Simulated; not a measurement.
# Equation of state of MgAu

```cif
data_structure
_symmetry_space_group_name_H-M 'Pm-3m'
_symmetry_Int_Tables_number 221
_cell_length_a 3.2735
_cell_length_b 3.2735
_cell_length_c 3.2735
_cell_angle_alpha 90.000
_cell_angle_beta 90.000
_cell_angle_gamma 90.000
_cell_volume 35.08
loop_
_atom_site_label
_atom_site_type_symbol
_atom_site_symmetry_multiplicity
_atom_site_Wyckoff_symbol
_atom_site_fract_x
_atom_site_fract_y
_atom_site_fract_z
_atom_site_occupancy
Mg1 Mg 1 b 0.50000 0.50000 0.50000 1
Au1 Au 1 a 0.00000 0.00000 0.00000 1
```

The runs use the primitive cell with vectors (3.274, 0.000, 0.000), (0.000, 3.274, 0.000), (0.000, 0.000, 3.274) Å, to which the k mesh refers.

The cell is the one relaxed in the Materials Project (mp-437), not relaxed further here; entries there can be hypothetical.

No spin–orbit coupling, which matters for the heavy atoms here.

Methods: DFT, PBE, all-electron LAPW, scalar-relativistic; DFT, PBE, PAW with the program's default frozen-core files, scalar-relativistic.

For LAPW: a Γ-centred 12×12×12 k mesh, Fermi–Dirac smearing of 0.08 eV, basis error target 0.25 meV/atom, no spin polarisation. PAW takes a cutoff of 420 eV at this cell. The runs share mesh, smearing and spin set-up. Plane-wave (PAW) pressures include the program's estimate of the Pulay term.

The cell above is scaled evenly, with fractional coordinates and shape held.

```tsv
V/V(cell)	V (Å³/atom)	P, LAPW (GPa)	P, PAW (GPa)	free energy over the lowest listed, PAW (meV/atom)
0.9600	16.838	6.80	6.83	24.2
0.9800	17.189	4.58	4.61	11.7
1.0000	17.540	2.59	2.62	3.8
1.0200	17.891	0.82	0.84	0.1
1.0400	18.241	-0.77	-0.74	0.0
```

(1) What do Birch–Murnaghan fits to the pressures give?

## Answers

(1) LAPW: V0 = 18.07 Å³/atom, B0 = 82 GPa, B0′ = 4.8; PAW: V0 = 18.07 Å³/atom, B0 = 81 GPa, B0′ = 4.8.

Time and hardware: 10 timed runs behind this (inputs of 2 atoms) took 4.1 to 38 s of wall time each (median 20 s), on one thread of Arm Neoverse V1. Launch command: `dft run input.yaml --threads 1 --pin off --max-ram 2048MiB --backend cpu --events-out ev --progress --plain --runs-dir out`. The hosts were shared with other jobs. The program was a development build.
